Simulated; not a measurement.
## Will it converge? Ni

Ni is taken as a measured crystal structure (space group Fm-3m), 1 atom in the cell. Source: COD entry 9012998, which need not be the ambient phase.

```yaml
crystal:
  lattice:
    - [0.00000, 1.76940, 1.76940]
    - [1.76940, 0.00000, 1.76940]
    - [1.76940, 1.76940, 0.00000]
  atoms:
    - { symbol: Ni, position: [0.00000, 0.00000, 0.00000] }
```

Site labels below count the atoms in this order, from 1.

The calculation used DFT, PBE, PAW, plane waves, scalar-relativistic (development build ahead of 0.2.0).

```json
{"Plane-wave cutoff": "420 eV", "k-point mesh": "12×12×12 (Γ-centred)", "Occupations": "Fermi–Dirac smearing, 0.05 eV", "Valence electrons": "18", "Spin": "collinear, starting moments Ni1 2.00 μB"}
```

The total moment includes the space between the atomic spheres.

The starting density is a sum of atomic densities. β is the mixing step of the charge; the magnetisation has a step of its own, which the program sets unless it is named.

With one magnetic atom in the cell its copies can only be parallel; orders in a larger cell may lie lower. Only one magnetic start was run, with no search, so the state need not be the lowest.

Default run: converged in 11 iterations, spin-polarised, site moments Ni1 0.73 μB, total 0.69 μB per cell, no gap on the k-mesh. The search for lower states is off, and runs that name a mixer don't switch to direct minimisation.

Q: What happens with cutoff 30 eV (limit 60 iterations)?

A: Input refused. inconsistent input (basis.ecutwfc, kpoints): the smallest per-k basis holds n_pw = 1 plane waves (k-point 0, counted from 0 among those solved) but the deck needs at least 10 band(s) per channel, and no run solves more bands than the smallest per-k basis has plane waves [...]

Q: Change to 1 band beyond the filled ones (limit 60 iterations). Does it converge, and to what?

A: Converged in 11 iterations: the same free energy.

Q: Change to Anderson, β 0.5, history 2, no preconditioner (limit 60 iterations). Does it converge, and to what?

A: Converged in 24 iterations: the same free energy.

Q: Change to k-point mesh 6x6x6 (limit 60 iterations). Does it converge, and to what?

A: Converged in 9 iterations: free energy shifted by -23.4 meV/atom, pressure -4.1 GPa against -2.9.

Q: Rank these settings by the iterations they needed, fewest first.
A. 1 band beyond the filled ones
B. linear mixing, β 0.3, no preconditioner
C. Anderson, β 0.5, history 2, no preconditioner
D. linear mixing, β 0.2, no preconditioner

A: A (11), C (24), B (36), D (56).

Time and hardware: 6 of the runs behind this took 0.54 to 4.5 s of wall time each (median 2.2 s), on 2 threads of Arm Neoverse V1. Launch command: `dft run input.yaml --threads 2 --pin off --max-ram 5120MiB --backend cpu --events-out ev --progress --plain --runs-dir out`. The hosts were shared with other jobs.
